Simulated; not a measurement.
LaNbO4 (I4_1/a) from a database of computed structures, relaxed with r2SCAN in a plane-wave code: the symmetry is I4_1/a (No. 88, tetragonal); a = 5.406 Å, c = 11.624 Å in the conventional setting, 14.16 Å³ an atom. La is surrounded by 8 O at 2.51 Å; Nb is surrounded by 4 O at 1.87 Å; O is surrounded by 1 Nb at 1.87 Å and 2 La at 2.51 Å. The primitive cell holds 12 atoms in 169.88 Å³. Non-magnetic throughout; all numbers are computed.

Computed values: HSE06 (4×4×4) gives a least gap of 5.78 eV and a least direct gap of 5.85 eV. PBEsol's static dielectric constant, on its own cell and averaged over directions, is 18.2.

What is the density?
The cell holds 2 La, 2 Nb, 8 O: M = 2×138.905 + 2×92.906 + 8×15.999 = 591.61 u in V = 169.88 Å³. ρ = 1.66054 × M/V = 1.66054 × 591.61/169.88 = 5.783 g/cm³, for the static r2SCAN lattice.

At what wavelength does absorption set in by HSE06, excitons left aside?
λ = 1239.84 eV nm/E: 215 nm for the least gap, where it needs phonons and is weak, and 212 nm for direct transitions. That lies in the ultraviolet, so by this gap the crystal is transparent to visible light.

As a gate dielectric 2 nm thick, what equivalent oxide thickness and capacitance would it have, with 3.9 for amorphous SiO₂?
EOT = t × 3.9/κ = 2 × 3.9/18.2 = 0.43 nm; C/A = ε₀κ/t = 8.854 × 18.2/2 = 80.6 fF/µm². This takes the ideal crystal's mean κ, without interface layers; the tensor is anisotropic (14.6, 20.0, 20.0), so an oriented film differs.

For a response run the program warns that the ground state's bands aren't all converged, so ε∞ carries an extra error.

Cost: 7 timed runs behind this needed 7.5 s to 1.9 min of wall time each (median 53 s), on one NVIDIA H100 GPU, with 2 threads of AMD EPYC 7R13 (Zen 3). For example: PBE band structure (12 atoms), 7.5 s; PBEsol relaxation (12 atoms), 21 s; PBE relaxation (12 atoms), 53 s; r2SCAN relaxation (12 atoms), 60 s; PBEsol phonon run, 86 s; HSE06 single point (12 atoms), 1.9 min. Each time covers all that its run computed. The hosts were shared with other jobs. The program was a development build.
